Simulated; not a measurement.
GdRh, DFT, PBE, PAW with the program's default frozen-core files, scalar-relativistic, run on 1 thread of Arm Neoverse V1 on a shared host.

The cell is COD entry 1523669, as deposited and not checked against the literature; nothing was relaxed. The listed cell was then made from it by scaling, straining or moving an atom.

Command: `dft run input.yaml --threads 1 --pin off --max-ram 3072MiB --backend cpu --events-out ev --progress --plain --runs-dir out`

```yaml
crystal:
  lattice:
    - [3.502370045, 0.0, 0.0]
    - [0.0, 3.502370045, 0.0]
    - [0.0, 0.0, 3.502370045]
  atoms:
    - { symbol: Gd, position: [0.0, 0.0, 0.0], spin: 7.0 }
    - { symbol: Rh, position: [0.5, 0.5, 0.5] }
magnetization:
  spin_polarized: true
kpoints:
  mp_grid: { grid: [10, 10, 10] }
scf:
  occupations: { method: fermi_dirac, width: 0.05 }
hamiltonian:
  xc: pbe
  pseudopotentials: { kind: paw }
output:
  forces: true
  stress: true
  eigenvalues: true
  efg: { contact_densities: true }
  write_density: true
  write_potential: true
  elf: true
  volumetric_format: npy
```

Task: How large is the problem that the program sets up?

Result: 56 irreducible k-points, 847 plane waves at Γ, 26 bands.

Task: About how long does it take?

Result: 17 s of wall time for 12 SCF iterations. Times on shared machines scatter by tens of per cent.

Task: And the same cell and mesh by full-potential LAPW, asked for forces, stress, eigenvalues, on the same hardware?

Result: 73 s.

Task: And the same cell and mesh by all-electron PAW (datasets made for this crystal), asked for forces, stress, eigenvalues, efg, on the same hardware?

Result: 38 s.
